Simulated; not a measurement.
**MnRh: zone-centre modes under pressure**

MnRh, Pm-3m, a = 2.988 Å. The structure is a COD entry; whether it is the stable form wasn't checked. The program: PBEsol, PAW, 420 eV, Γ-centred 14×14×14 mesh on 2 atoms, Gaussian smearing 0.20 eV; collinear spin, largest moment 3.4 μB. Cell and atoms are relaxed at each pressure with the symmetry kept; optical modes at Γ by linear response, in cm⁻¹, the highest.

| P (GPa) | V (Å³/atom) | ω1 |
| --- | --- | --- |
| 0 | 13.336 | 232.5 |
| 5 | 13.033 | 244.3 |
| 15 | 12.527 | ? |

Task: Get the mode's Grüneisen parameter γ = −d ln ω/d ln V from the other rows and predict the missing frequency.

Result: ln(V/V0) = 0.0000, -0.0230, -0.0626; a line through ln(ω/ω0) of the 2 known rows gives ω1: γ = 2.152, predicted 266.0, computed 264.5. The miss is 0.6 %, or 5 % of the shift under pressure, so a constant γ serves at that level. In a metal these frequencies hang on the mesh and smearing.

Only parallel moments were tried here. The moments are parallel here; the real alloy orders antiferromagnetically, with another cell and stiffness.

Cost: 3 timed runs behind this (PBEsol phonon) took 77 to 91 s of wall time each, on one thread of Arm Neoverse V2. Launch command: `dft run input.yaml --threads 1 --pin off --max-ram 3072MiB --backend cpu --events-out ev --progress --plain --runs-dir out`. The hosts were shared, and the program was a development build.
